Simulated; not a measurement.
Two inputs for Li2Sn5

Cell: a Materials Project structure (computed, not necessarily an observed phase), taken as it stands.

```cif
data_Li2Sn5
_symmetry_space_group_name_H-M 'P4/mbm'
_symmetry_Int_Tables_number 127
_cell_length_a 10.2924
_cell_length_b 10.2924
_cell_length_c 3.1072
_cell_angle_alpha 90.000
_cell_angle_beta 90.000
_cell_angle_gamma 90.000
loop_
_atom_site_label
_atom_site_type_symbol
_atom_site_symmetry_multiplicity
_atom_site_Wyckoff_symbol
_atom_site_fract_x
_atom_site_fract_y
_atom_site_fract_z
Li Li 4 h 0.8238 0.3238 0.5000
Sn5 Sn 8 i 0.7937 0.0720 0.0000
Sn9 Sn 2 d 0.0000 0.5000 0.0000
```

One atom of each set is listed.

Reference run. Method: Kohn–Sham DFT, PBE, plane waves and PAW, scalar-relativistic, 420 eV cutoff, Γ-centred 4×4×11 k-points, Fermi–Dirac smearing 0.05 eV.

Task: The input is changed as follows: `basis.ecutwfc`: not typed → 33.1 Ry; `kpoints.mp_grid.grid`: [4, 4, 11] → [6, 6, 16]; `scf.occupations.width`: 0.05 → not typed; `scf.occupations.method`: fermi_dirac → tetrahedron_uncorrected. What happens to V_zz (10²¹ V/m²) and η?

Result: 

```tsv
site	V_zz reference	η reference	V_zz changed	η changed
Li	0.033	0.77	0.034	0.74
Sn5	6.48	0.05	5.55	0.43
Sn9	7.86	0.91	-8.73	0.64
```

The largest change of V_zz along a kept axis is on Sn5, from 6.48 to 5.55. The whole tensor moves most on Sn9, by 1.93 along its most changed direction. In per cent, |V_zz| changes by -14 on Sn (all sites that start above 2, bar those whose gradient vanishes or changes sign or whose main axis turns by over 40°). Where |V_zz| stays above 0.1 and the axes keep their order, η moves most on Sn5, from 0.05 to 0.43. On Sn9 the largest principal value lies along another axis in the second run, so the two V_zz can't be compared directly. SCF iterations: 8 and 8. New warnings: band table not solved further.

On the reference run: With no gap above 0.1 eV, as in a metal, the gradients can converge slowly in k. Without spin–orbit coupling (the program notes it for Sn) the gradients can shift by some per cent, and by up to a factor of two, as the program warns.

Cost: of two timed runs behind this (inputs of 14 atoms), the shorter took 2.4 min of wall time and the longer 5.9 min, on one thread of Arm Neoverse V1. Launch command: `dft run input.yaml --threads 1 --pin off --max-ram 3072MiB --backend cpu --events-out ev --progress --plain --runs-dir out`. The hosts were shared with other jobs. The program was a development build.
